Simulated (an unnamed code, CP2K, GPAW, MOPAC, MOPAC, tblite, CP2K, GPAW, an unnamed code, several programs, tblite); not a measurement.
# AgI from cheap methods to r2SCAN

Aim: run AgI through methods of unlike cost and see what each gets.

Method: no spin polarisation, static lattice; gaps from single points on the cell relaxed beforehand with r²SCAN, in MOPAC, tblite, CP2K, GPAW, the unnamed code (versions at each run).

## Step 1: The starting structure

Symmetry: Fm-3m, No. 225, cubic system. Conventional cell: a = 6.125 Å, b = 6.125 Å, c = 6.125 Å, α = 90.00°, β = 90.00°, γ = 90.00°. Ag (site symmetry m-3m) has 6 I at 3.06 Å as nearest neighbours. I (site symmetry m-3m) is surrounded by 6 Ag at 3.06 Å.

Structure file:

```xyz
2
Lattice="0.0000 3.0626 3.0626 3.0626 0.0000 3.0626 3.0626 3.0626 0.0000" Properties=species:S:1:pos:R:3 pbc="T T T"
Ag    0.0000    0.0000    0.0000
I     3.0626    3.0626    3.0626
```

The structure type (database structure) is imposed and need not be the compound's stable one.

## Step 2: GFN1-xTB (tight binding, tblite 0.8.0)

The input, run.py:

```python
import json
from ase import Atoms
from ase.build import make_supercell
from ase.units import Bohr, GPa, Hartree
from tblite.interface import Calculator

atoms = Atoms(['Ag', 'I'],
              cell=[[0.0, 3.062557, 3.062557], [3.062557, -0.0, 3.062557], [3.062557, 3.062557, -0.0]],
              scaled_positions=[[0.0, -0.0, -0.0], [0.5, 0.5, 0.5]],
              pbc=True)
cluster = make_supercell(atoms, [[-2, 2, 2], [2, -2, 2], [2, 2, -2]])
calc = Calculator('GFN1-xTB', cluster.numbers, cluster.positions / Bohr, lattice=cluster.cell[:] / Bohr, periodic=cluster.pbc)
calc.set('temperature', 0.02 / Hartree)
calc.set('max-iter', 150)
res = calc.singlepoint()
levels = res.get('orbital-energies') * Hartree
nv = round(res.get('orbital-occupations').sum() / 2)
cells = len(cluster) // len(atoms)
out = {'energy_per_cell': res.get('energy') * Hartree / cells, 'homo': levels[nv - 1], 'lumo': levels[nv],
       'stress': (-res.get('virial') * Hartree / cluster.get_volume() / GPa).tolist(), 'charges': res.get('charges')[:len(atoms)].tolist(), 'electrons': 2 * nv / cells}
json.dump(out, open('results.json', 'w'))
for key, value in out.items():
    print(key, value)
```

On the command line:

```sh
$ python run.py
```

Standard output:

```text
------------------------------------------------------------
  cycle        total energy    energy error   density error
------------------------------------------------------------
      1     -250.0301681636  -2.4949093E+02   8.8169450E-01
      2     -251.8115345368  -1.7813664E+00   5.0276316E-01
      3     -251.7805155023   3.1019034E-02   2.6624995E-01
      4     -252.2050097682  -4.2449427E-01   6.9359395E-03
      5     -252.2056324407  -6.2267244E-04   3.7119904E-03
      6     -252.2057724772  -1.4003654E-04   2.9532949E-04
      7     -252.2057740702  -1.5929974E-06   1.0220014E-06
      8     -252.2057740702   2.0719426E-11   1.4540437E-06
------------------------------------------------------------

energy_per_cell -214.46464611869
homo -8.161653183015897
lumo -6.491090638037342
stress [[1.1997309527321338, 2.808724539505006e-15, -4.4984816471283856e-15], [2.882018668710961e-15, 1.1997309527321425, -4.809360079243717e-16], [-4.4900472495747e-15, -4.808601519954294e-16, 1.1997309527321218]]
charges [0.09317660449371679, -0.09317685455716926]
electrons 18.0
```

Hardware: 1 thread of Arm Neoverse V1, shared host.

Gap 1.67 eV; pressure 1.2 GPa. The 64 atoms of the cluster fold only a few k-points onto the zone centre, so gap and energy may not be converged in the cluster's size.

Further single points at scaled volumes (the reference cell, shape and fractional coordinates held; logs not shown):

```csv
volume (Å³/atom),"energy (meV/atom, from the lowest)"
25.28,135.2
27.00,37.0
28.72,0.0
30.45,6.3
32.17,43.0
```

A third-order Birch-Murnaghan fit gives V₀ = 29.27 Å³ an atom and B₀ = 60 GPa, with shape and fractional coordinates held.

## Step 3: GFN2-xTB (tight binding, tblite 0.8.0)

The input, run.py:

```python
import json
from ase import Atoms
from ase.build import make_supercell
from ase.units import Bohr, GPa, Hartree
from tblite.interface import Calculator

atoms = Atoms(['Ag', 'I'],
              cell=[[0.0, 3.062557, 3.062557], [3.062557, -0.0, 3.062557], [3.062557, 3.062557, -0.0]],
              scaled_positions=[[0.0, -0.0, -0.0], [0.5, 0.5, 0.5]],
              pbc=True)
cluster = make_supercell(atoms, [[-2, 2, 2], [2, -2, 2], [2, 2, -2]])
calc = Calculator('GFN2-xTB', cluster.numbers, cluster.positions / Bohr, lattice=cluster.cell[:] / Bohr, periodic=cluster.pbc)
calc.set('temperature', 0.02 / Hartree)
calc.set('max-iter', 150)
res = calc.singlepoint()
levels = res.get('orbital-energies') * Hartree
nv = round(res.get('orbital-occupations').sum() / 2)
cells = len(cluster) // len(atoms)
out = {'energy_per_cell': res.get('energy') * Hartree / cells, 'homo': levels[nv - 1], 'lumo': levels[nv],
       'stress': (-res.get('virial') * Hartree / cluster.get_volume() / GPa).tolist(), 'charges': res.get('charges')[:len(atoms)].tolist(), 'electrons': 2 * nv / cells}
json.dump(out, open('results.json', 'w'))
for key, value in out.items():
    print(key, value)
```

On the command line:

```sh
$ python run.py
```

Standard output:

```text
------------------------------------------------------------
  cycle        total energy    energy error   density error
------------------------------------------------------------
      1     -250.7365258142  -2.5104625E+02   1.7094702E-01
      2     -251.4899129534  -7.5338714E-01   1.0250079E-01
      3     -251.4929977159  -3.0847625E-03   4.5272514E-02
      4     -251.4939343492  -9.3663331E-04   1.0591039E-03
      5     -251.4939458287  -1.1479454E-05   6.3149626E-04
      6     -251.4939467050  -8.7628470E-07   1.9811846E-05
------------------------------------------------------------

energy_per_cell -213.85933958064768
homo -10.000634005487708
lumo -7.8810576141284825
stress [[0.3967930725051779, 3.680817302475061e-14, -3.540652592566414e-14], [3.6800927224842235e-14, 0.3967930725051862, -1.2681870158143716e-14], [-3.543495377838879e-14, -1.2661123381164136e-14, 0.3967930725052068]]
charges [0.16993299955622587, -0.1699330176983786]
electrons 18.0
```

Hardware: 1 thread of Arm Neoverse V1, shared host.

Gap 2.12 eV; pressure 0.4 GPa. The 64 atoms of the cluster fold only a few k-points onto the zone centre, so gap and energy may not be converged in the cluster's size.

Further single points at scaled volumes (the reference cell, shape and fractional coordinates held; logs not shown):

```csv
volume (Å³/atom),"energy (meV/atom, from the lowest)"
25.28,83.9
27.00,21.3
28.72,0.0
30.45,8.2
32.17,37.9
```

A third-order Birch-Murnaghan fit gives V₀ = 29.02 Å³ an atom and B₀ = 43 GPa, with shape and fractional coordinates held.

## Step 4: PBE/DZVP (small basis, CP2K 2026.2)

A small atomic basis brings errors of its own in gap and pressure, and the grid adds noise to the pressure.

The input, run.inp:

```
&GLOBAL
 PROJECT run
 RUN_TYPE ENERGY_FORCE
 PRINT_LEVEL LOW
&END GLOBAL
&FORCE_EVAL
 METHOD QS
 STRESS_TENSOR ANALYTICAL
 &DFT
  BASIS_SET_FILE_NAME BASIS_MOLOPT
  POTENTIAL_FILE_NAME GTH_POTENTIALS
  &QS
   EXTRAPOLATION USE_GUESS
  &END QS
  &MGRID
   CUTOFF 350
   REL_CUTOFF 50
  &END MGRID
  &XC
   &XC_FUNCTIONAL PBE
   &END XC_FUNCTIONAL
  &END XC
  &KPOINTS
   SCHEME MONKHORST-PACK 5 5 5
   SYMMETRY F
   FULL_GRID F
  &END KPOINTS
  &SCF
   ADDED_MOS 8
   EPS_SCF 1e-6
   MAX_SCF 80
   &DIAGONALIZATION
   &END DIAGONALIZATION
   &MIXING
    METHOD BROYDEN_MIXING
    ALPHA 0.3
   &END MIXING
   &SMEAR
    METHOD FERMI_DIRAC
    ELECTRONIC_TEMPERATURE [K] 232
   &END SMEAR
   &PRINT
    &ITERATION_INFO
    &END ITERATION_INFO
   &END PRINT
  &END SCF
  &PRINT
   &BAND_STRUCTURE
    FILE_NAME bands.bs
    ADDED_MOS 6
    &KPOINT_SET
     UNITS B_VECTOR
     SPECIAL_POINT 0.00000000 0.00000000 0.00000000
     NPOINTS 0
    &END KPOINT_SET
    &KPOINT_SET
     UNITS B_VECTOR
     SPECIAL_POINT 0.50000000 0.00000000 0.50000000
     NPOINTS 0
    &END KPOINT_SET
    &KPOINT_SET
     UNITS B_VECTOR
     SPECIAL_POINT 0.62500000 0.25000000 0.62500000
     NPOINTS 0
    &END KPOINT_SET
    &KPOINT_SET
     UNITS B_VECTOR
     SPECIAL_POINT 0.37500000 0.37500000 0.75000000
     NPOINTS 0
    &END KPOINT_SET
    &KPOINT_SET
     UNITS B_VECTOR
     SPECIAL_POINT 0.50000000 0.50000000 0.50000000
     NPOINTS 0
    &END KPOINT_SET
    &KPOINT_SET
     UNITS B_VECTOR
     SPECIAL_POINT 0.50000000 0.25000000 0.75000000
     NPOINTS 0
    &END KPOINT_SET
    &KPOINT_SET
     UNITS B_VECTOR
     SPECIAL_POINT 0.00000000 0.00000000 0.50000000
     NPOINTS 0
    &END KPOINT_SET
    &KPOINT_SET
     UNITS B_VECTOR
     SPECIAL_POINT 0.00000000 0.50000000 0.50000000
     NPOINTS 0
    &END KPOINT_SET
    &KPOINT_SET
     UNITS B_VECTOR
     SPECIAL_POINT 0.25000000 0.00000000 0.00000000
     NPOINTS 0
    &END KPOINT_SET
    &KPOINT_SET
     UNITS B_VECTOR
     SPECIAL_POINT 0.00000000 0.25000000 0.00000000
     NPOINTS 0
    &END KPOINT_SET
    &KPOINT_SET
     UNITS B_VECTOR
     SPECIAL_POINT 0.00000000 0.00000000 0.25000000
     NPOINTS 0
    &END KPOINT_SET
    &KPOINT_SET
     UNITS B_VECTOR
     SPECIAL_POINT 0.25000000 0.25000000 0.00000000
     NPOINTS 0
    &END KPOINT_SET
    &KPOINT_SET
     UNITS B_VECTOR
     SPECIAL_POINT 0.25000000 0.00000000 0.25000000
     NPOINTS 0
    &END KPOINT_SET
    &KPOINT_SET
     UNITS B_VECTOR
     SPECIAL_POINT 0.00000000 0.25000000 0.25000000
     NPOINTS 0
    &END KPOINT_SET
    &KPOINT_SET
     UNITS B_VECTOR
     SPECIAL_POINT 0.25000000 0.25000000 0.25000000
     NPOINTS 0
    &END KPOINT_SET
   &END BAND_STRUCTURE
  &END PRINT
 &END DFT
 &SUBSYS
  &CELL
   A 4.33110912 0.00000000 0.00000000
   B 2.16555456 3.75085052 0.00000000
   C 2.16555456 1.25028351 3.53633579
  &END CELL
  &COORD
   SCALED
   Ag 0.00000000 -0.00000000 -0.00000000
   I 0.50000000 0.50000000 0.50000000
  &END COORD
  &KIND Ag
   BASIS_SET DZVP-MOLOPT-SR-GTH
   POTENTIAL GTH-PBE
  &END KIND
  &KIND I
   BASIS_SET DZVP-MOLOPT-SR-GTH
   POTENTIAL GTH-PBE
  &END KIND
 &END SUBSYS
 &PRINT
  &STRESS_TENSOR
  &END STRESS_TENSOR
  &FORCES
  &END FORCES
 &END PRINT
&END FORCE_EVAL
```

On the command line:

```sh
$ cp2k.psmp -i run.inp
```

Standard output, cut to the lines that bear on the results:

```text
[...]
 CP2K| version string:                                       CP2K version 2026.2
[...]
                             - Atoms:                                          2
[...]
                             - Spherical basis functions:                     38
[...]
 Number of electrons:                                                         18
[...]
     1 NoMix/Diag. 0.30E+00     0.63465796       -48.5666154891 -4.86E+01
[...]
    10 Broy./Diag. 0.30E+00     0.00000088       -48.5105376822 -1.39E-06
  *** SCF run converged in    10 steps ***
[...]
  Overlap energy of the core charge distribution:               0.00000000003510
  Self energy of the core charge distribution:                -84.56657463923058
  Core Hamiltonian energy:                                     25.41406986868459
  Hartree energy:                                              18.73625815074943
  Exchange-correlation energy:                                 -8.09429106248745
  Electronic entropic energy:                                  -0.00000000000000
  Fermi energy:                                                 0.16640410185886
  Total energy:                                               -48.51053768224890
  Total energy (extrapolated to T->0):                        -48.51053768224890
[...]
 ENERGY| Total FORCE_EVAL ( QS ) energy [hartree]            -48.510537783286949
 FORCES| Atomic forces [hartree/bohr]
 FORCES|   Atom     x               y               z               |f|
 FORCES|      1  5.03129333E-15  6.04376288E-15 -1.56272197E-15   8.01767312E-15
 FORCES|      2 -8.83115436E-16 -1.32208254E-14 -1.51036690E-14   2.00920615E-14
 FORCES| Sum     4.14817789E-15 -7.17706254E-15 -1.66663909E-14
 FORCES| Total atomic force                                       1.86141396E-14
 STRESS| Analytical stress tensor [bar]
 STRESS|                        x                   y                   z
 STRESS|      x        1.44715207018E+04   1.30363364501E-01   9.21808207353E-02
 STRESS|      y        1.30363364501E-01   1.44713458427E+04   4.26383761483E-02
 STRESS|      z        9.21808207353E-02   4.26383761483E-02   1.44713524252E+04
 STRESS| 1/3 Trace                                             1.44714063232E+04
 STRESS| Determinant                                           3.03062507998E+12
[...]
```

Gap 0.73 eV; pressure 1.4 GPa.

Further single points at scaled volumes (the reference cell, shape and fractional coordinates held; logs not shown):

```csv
volume (Å³/atom),"energy (meV/atom, from the lowest)"
25.28,104.7
27.00,34.5
28.72,3.7
30.45,0.0
32.17,14.8
```

A third-order Birch-Murnaghan fit gives V₀ = 29.86 Å³ an atom and B₀ = 34 GPa, with shape and fractional coordinates held.

## Step 5: PBE/SZV (small basis, CP2K 2026.2)

The input, run.inp:

```
&GLOBAL
 PROJECT run
 RUN_TYPE ENERGY_FORCE
 PRINT_LEVEL LOW
&END GLOBAL
&FORCE_EVAL
 METHOD QS
 STRESS_TENSOR ANALYTICAL
 &DFT
  BASIS_SET_FILE_NAME BASIS_MOLOPT
  POTENTIAL_FILE_NAME GTH_POTENTIALS
  &QS
   EXTRAPOLATION USE_GUESS
  &END QS
  &MGRID
   CUTOFF 350
   REL_CUTOFF 50
  &END MGRID
  &XC
   &XC_FUNCTIONAL PBE
   &END XC_FUNCTIONAL
  &END XC
  &KPOINTS
   SCHEME MONKHORST-PACK 5 5 5
   SYMMETRY F
   FULL_GRID F
  &END KPOINTS
  &SCF
   ADDED_MOS 8
   EPS_SCF 1e-6
   MAX_SCF 80
   &DIAGONALIZATION
   &END DIAGONALIZATION
   &MIXING
    METHOD BROYDEN_MIXING
    ALPHA 0.3
   &END MIXING
   &SMEAR
    METHOD FERMI_DIRAC
    ELECTRONIC_TEMPERATURE [K] 232
   &END SMEAR
   &PRINT
    &ITERATION_INFO
    &END ITERATION_INFO
   &END PRINT
  &END SCF
  &PRINT
   &BAND_STRUCTURE
    FILE_NAME bands.bs
    ADDED_MOS 6
    &KPOINT_SET
     UNITS B_VECTOR
     SPECIAL_POINT 0.00000000 0.00000000 0.00000000
     NPOINTS 0
    &END KPOINT_SET
    &KPOINT_SET
     UNITS B_VECTOR
     SPECIAL_POINT 0.50000000 0.00000000 0.50000000
     NPOINTS 0
    &END KPOINT_SET
    &KPOINT_SET
     UNITS B_VECTOR
     SPECIAL_POINT 0.62500000 0.25000000 0.62500000
     NPOINTS 0
    &END KPOINT_SET
    &KPOINT_SET
     UNITS B_VECTOR
     SPECIAL_POINT 0.37500000 0.37500000 0.75000000
     NPOINTS 0
    &END KPOINT_SET
    &KPOINT_SET
     UNITS B_VECTOR
     SPECIAL_POINT 0.50000000 0.50000000 0.50000000
     NPOINTS 0
    &END KPOINT_SET
    &KPOINT_SET
     UNITS B_VECTOR
     SPECIAL_POINT 0.50000000 0.25000000 0.75000000
     NPOINTS 0
    &END KPOINT_SET
    &KPOINT_SET
     UNITS B_VECTOR
     SPECIAL_POINT 0.00000000 0.00000000 0.50000000
     NPOINTS 0
    &END KPOINT_SET
    &KPOINT_SET
     UNITS B_VECTOR
     SPECIAL_POINT 0.00000000 0.50000000 0.50000000
     NPOINTS 0
    &END KPOINT_SET
    &KPOINT_SET
     UNITS B_VECTOR
     SPECIAL_POINT 0.25000000 0.00000000 0.00000000
     NPOINTS 0
    &END KPOINT_SET
    &KPOINT_SET
     UNITS B_VECTOR
     SPECIAL_POINT 0.00000000 0.25000000 0.00000000
     NPOINTS 0
    &END KPOINT_SET
    &KPOINT_SET
     UNITS B_VECTOR
     SPECIAL_POINT 0.00000000 0.00000000 0.25000000
     NPOINTS 0
    &END KPOINT_SET
    &KPOINT_SET
     UNITS B_VECTOR
     SPECIAL_POINT 0.25000000 0.25000000 0.00000000
     NPOINTS 0
    &END KPOINT_SET
    &KPOINT_SET
     UNITS B_VECTOR
     SPECIAL_POINT 0.25000000 0.00000000 0.25000000
     NPOINTS 0
    &END KPOINT_SET
    &KPOINT_SET
     UNITS B_VECTOR
     SPECIAL_POINT 0.00000000 0.25000000 0.25000000
     NPOINTS 0
    &END KPOINT_SET
    &KPOINT_SET
     UNITS B_VECTOR
     SPECIAL_POINT 0.25000000 0.25000000 0.25000000
     NPOINTS 0
    &END KPOINT_SET
   &END BAND_STRUCTURE
  &END PRINT
 &END DFT
 &SUBSYS
  &CELL
   A 4.33110912 0.00000000 0.00000000
   B 2.16555456 3.75085052 0.00000000
   C 2.16555456 1.25028351 3.53633579
  &END CELL
  &COORD
   SCALED
   Ag 0.00000000 -0.00000000 -0.00000000
   I 0.50000000 0.50000000 0.50000000
  &END COORD
  &KIND Ag
   BASIS_SET SZV-MOLOPT-SR-GTH
   POTENTIAL GTH-PBE
  &END KIND
  &KIND I
   BASIS_SET SZV-MOLOPT-SR-GTH
   POTENTIAL GTH-PBE
  &END KIND
 &END SUBSYS
 &PRINT
  &STRESS_TENSOR
  &END STRESS_TENSOR
  &FORCES
  &END FORCES
 &END PRINT
&END FORCE_EVAL
```

On the command line:

```sh
$ cp2k.psmp -i run.inp
```

Standard output, cut to the lines that bear on the results:

```text
[...]
 CP2K| version string:                                       CP2K version 2026.2
[...]
                             - Atoms:                                          2
[...]
                             - Spherical basis functions:                     13
[...]
 Number of electrons:                                                         18
[...]
     1 NoMix/Diag. 0.30E+00     0.70871850       -48.5230987476 -4.85E+01
[...]
     9 Broy./Diag. 0.30E+00     0.00000053       -48.4898615488  2.05E-06
  *** SCF run converged in     9 steps ***
[...]
  Overlap energy of the core charge distribution:               0.00000000003510
  Self energy of the core charge distribution:                -84.56657463923058
  Core Hamiltonian energy:                                     25.83638141417089
  Hartree energy:                                              18.41537966677624
  Exchange-correlation energy:                                 -8.17504799053513
  Electronic entropic energy:                                  -0.00000000000000
  Fermi energy:                                                 0.18446160500094
  Total energy:                                               -48.48986154878347
  Total energy (extrapolated to T->0):                        -48.48986154878347
[...]
 ENERGY| Total FORCE_EVAL ( QS ) energy [hartree]            -48.489861891054993
 FORCES| Atomic forces [hartree/bohr]
 FORCES|   Atom     x               y               z               |f|
 FORCES|      1  2.32952713E-15 -8.64929876E-16 -7.69669109E-15   8.08788316E-15
 FORCES|      2  2.93891330E-15 -1.42225916E-14 -1.36560834E-14   1.99350931E-14
 FORCES| Sum     5.26844042E-15 -1.50875215E-14 -2.13527745E-14
 FORCES| Total atomic force                                       2.66707846E-14
 STRESS| Analytical stress tensor [bar]
 STRESS|                        x                   y                   z
 STRESS|      x        5.65875152978E+04   1.34066221751E-01   9.47991406339E-02
 STRESS|      y        1.34066221751E-01   5.65876304010E+04   5.11905382989E-01
 STRESS|      z        9.47991406339E-02   5.11905382989E-01   5.65854349081E+04
 STRESS| 1/3 Trace                                             5.65868602023E+04
 STRESS| Determinant                                           1.81195242821E+14
[...]
```

Gap 1.22 eV; pressure 5.7 GPa.

Further single points at scaled volumes (the reference cell, shape and fractional coordinates held; logs not shown):

```csv
volume (Å³/atom),"energy (meV/atom, from the lowest)"
25.28,278.0
27.00,142.6
28.72,60.7
30.45,16.7
32.17,0.0
```

The lowest point lies at the end of the range, so no fit is made.

## Step 6: coarse PBE (low cutoff and mesh, the unnamed code)

The input, input.yaml:

```yaml
crystal:
  lattice:
    - [0.0, 3.0625566273, 3.0625566273]
    - [3.0625566273, 0.0, 3.0625566273]
    - [3.0625566273, 3.0625566273, 0.0]
  atoms:
    - { symbol: Ag, position: [0.0, 0.0, 0.0] }
    - { symbol: I, position: [0.5, 0.5, 0.5] }
kpoints:
  mp_grid: { grid: [4, 4, 4] }
  band_path:
    path:
      - [0.0, 0.0, 0.0]
      - [0.5, 0.0, 0.5]
      - [0.625, 0.25, 0.625]
      - [0.375, 0.375, 0.75]
      - [0.5, 0.5, 0.5]
      - [0.5, 0.25, 0.75]
      - [0.0, 0.0, 0.5]
      - [0.0, 0.5, 0.5]
    npoints: 1
hamiltonian:
  xc: pbe
scf:
  occupations: { method: fermi_dirac, width: 0.02 }
  n_extra_bands: 4
output:
  forces: true
  stress: true
  eigenvalues: true
basis:
  ecutwfc: 260
```

On the command line:

```sh
$ dft run input.yaml --threads 2 --pin off --max-ram 2764MiB --backend cpu --events-out ev --progress --plain --runs-dir out
```

Standard output, cut to the lines that bear on the results:

```text
Warning: basis.ecutwfc = 260 eV is below the records' recommended 420 eV, and the density's cutoff is lower with it unless basis.ecutrho_ratio is high enough to keep the records' density cutoff: compare with a run at a higher cutoff
Warning: RAYON_NUM_THREADS=2 ignored (pool sized by the plan → 2); use --threads N
scf.n_extra_bands = 4 over 18 filled bands (N_el = 36.0): the run solves 22 bands
[...]
Pseudopotentials: kind: paw
Pseudopotential: Ag, paw, valence charge 19, recommended cutoff 420 eV (normal), Ag.paw
Pseudopotential: I, paw, valence charge 17, recommended cutoff 420 eV (normal), I.paw
Functional definition: PBE
[...]
Crystal: 2 atoms, lattice volume = 57.449 Å³
Basis set: ecut = 260 eV, 537 PW (Γ), exchange–correlation on 48×48×48 points (8 copies of the dense FFT grid, shifted against one another)
Bands: 22, of which v1, the nominal top of the filled ones, is band 18 counted from 1 (17 counted from 0)
Symmetry: 48 space group operations
Space group: Fm-3m (ITA 225), of the structure as read, at distance tolerance 3.9e-5 Å
k-points: 8 of 64
[...]
SCF iter   1: F=—  HF=-15102.406600 eV  |F-HF|=—  |Δ(HF+E_count)|=         —  Δρ=1.61e-2  dr2=5.87e-2  ethr=1.77e-3  ⟨swp⟩=5.4  Hψ=795  notcnv=0
[...]
SCF iter   7: F=-15102.380938 eV  HF=-15102.380938 eV  |F-HF|=5.09e-10  |Δ(HF+E_count)|=   9.09e-8  Δρ=1.20e-6  dr2=3.81e-10  ethr=1.28e-10  ⟨swp⟩=2.0  Hψ=598  notcnv=0
[...]
NSCF: frozen V_eff on 8 k-points
SCF converged after 7 iterations
Free energy (F): -15102.380938 eV
[...]
E sigma→0 (E₀):  -15102.380938 eV
Fermi energy:    9.516925 eV
[...]
--- Forces (eV/Å), atoms counted from 1 ---
  atom   1  Ag    -0.00000000     0.00000000     0.00000000
  atom   2  I      0.00000000    -0.00000000     0.00000000
[...]
--- Stress (GPa, compression-positive) ---
        1.106782       0.000000      -0.000000
        0.000000       1.106782      -0.000000
       -0.000000      -0.000000       1.106782
  P = ⅓ Tr σ = 1.1068 GPa (11.068 kbar)
--- Band table (eV; the first three rows and the last of 8) ---
[... band rows left out ...]
[...]
```

Wall time 0.58 s (2 threads of Arm Neoverse V1, shared host); peak memory 0.27 GiB.

Gap 0.73 eV; pressure 1.1 GPa.

Further single points at scaled volumes (the reference cell, shape and fractional coordinates held; logs not shown):

```csv
volume (Å³/atom),"energy (meV/atom, from the lowest)"
26.43,51.9
27.58,59.0
28.72,18.4
29.87,37.4
31.02,0.0
32.17,45.1
```

No fit is made from these points.

[end of part 1 of 2]
